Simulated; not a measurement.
# TiCd: properties at the relaxed cell

The task here is to estimate one member of a computed series from the others.

Program: an electronic-structure code. Level of theory: DFT PBEsol, scalar-relativistic, plane waves, PAW. These are calculated values, not measurements.

1 further run of the same task is left out (set aside as unsound or not needed).

## The starting structure

The structure is tetragonal, space group P4/nmm (No. 129). The conventional cell has a = 2.857 Å, b = 2.857 Å, c = 8.908 Å, α = 90.00°, β = 90.00°, γ = 90.00°. Around Ti (site symmetry 4mm) lie 8 Ti at 2.81 to 2.86 Å and 4 Cd at 3.05 Å. Cd (site symmetry 4mm) is surrounded by 8 Cd at 2.86 to 3.12 Å and 4 Ti at 3.05 Å.

As a file:

```xyz
4
Lattice="2.8573 0.0000 0.0000 0.0000 2.8573 0.0000 0.0000 0.0000 8.9084" Properties=species:S:1:pos:R:3 pbc="T T T"
Ti    0.0000    1.4287    5.4313
Ti    1.4287    0.0000    3.4771
Cd    0.0000    1.4287    1.1887
Cd    1.4287    0.0000    7.7198
```

This cell was relaxed beforehand with the same method: volume 18.18 Å³/atom, gap on the mesh none (metal).

Set-up of the first run:

input.yaml

```yaml
crystal:
  lattice:
    - [2.8573379117, 0.0, 0.0]
    - [0.0, 2.8573379117, 0.0]
    - [0.0, 0.0, 8.908424433]
  atoms:
    - { symbol: Ti, position: [0.0, 0.5, 0.6096858284] }
    - { symbol: Ti, position: [0.5, 0.0, 0.3903141716] }
    - { symbol: Cd, position: [0.0, 0.5, 0.133431709] }
    - { symbol: Cd, position: [0.5, 0.0, 0.866568291] }
basis:
  ecutwfc: 420
kpoints:
  mp_grid: { grid: [14, 14, 6] }
  band_path:
    path:
      - [[0.0, 0.0, 0.0], [0.0, 0.5, 0.0], [0.5, 0.5, 0.0], [0.0, 0.0, 0.0], [0.0, 0.0, 0.5], [0.0, 0.5, 0.5], [0.5, 0.5, 0.5], [0.0, 0.0, 0.5]]
      - [[0.0, 0.5, 0.0], [0.0, 0.5, 0.5]]
      - [[0.5, 0.5, 0.0], [0.5, 0.5, 0.5]]
    npoints: 14
hamiltonian:
  xc: pbesol
scf:
  occupations: { method: gaussian, width: 0.1 }
  n_extra_bands: 10
output:
  forces: true
  stress: true
  eigenvalues: true
  populations: true
  dos: { projected: true, de: 0.02, nscf_kmesh: { grid: [21, 21, 9] } }
  bader: true
  write_density: true
  write_potential: true
  elf: true
  volumetric_format: npy
```

Launch:

```console
$ dft run input.yaml --threads 1 --pin off --max-ram 2560MiB --backend cpu --events-out ev --progress --plain --runs-dir out
```

Among the steps run: Bands, states and charges; Point at V/V0 = 0.97; The cell scaled to 1.03 of its volume; The cell scaled to 0.94 of its volume; Volume × 1.06.

One table of the session follows, with a row left open; its other results are not shown here.

It belongs to the step «Fit of the equation of state». 

| volume (Å³/atom) | energy above the lowest point (meV/atom) | pressure (GPa) |
| --- | --- | --- |
| 17.092 | 22.0 | 6.87 |
| 17.637 | ? | ? |
| 18.183 | 0.0 | 0.01 |
| 18.728 | 4.4 | -2.58 |
| 19.274 | 16.8 | -4.72 |

Estimate the missing values for volume (Å³/atom) = 17.637.

Worked estimate for «energy above the lowest point (meV/atom)». A straight line through the neighbours (17.092, 22.0) and (18.183, 0.0) gives 22.0 + (0.0 − 22.0) × (17.637 − 17.092) / (18.183 − 17.092) = 11.0; a parabola fitted to 3 rows on both sides gives 5.9.

The run gave: energy above the lowest point (meV/atom): 5.2; pressure (GPa): 3.13. In «energy above the lowest point (meV/atom)» the line misses by +5.8 and the parabola by +0.7.

Limits of these values: The projections leave out shells that the potentials don't hold, such as empty d states.

Wall times with 4 atoms in the input, where recorded: PBEsol single point, 88 s; PBEsol fixed-volume relaxation (4 runs), 90 s to 2.2 min each; PBEsol cell relaxation, 2.2 min. They ran on one thread of Arm Neoverse V1. The times give a sense of scale, and aren't a controlled comparison. The hosts were shared, and the program was a development build.
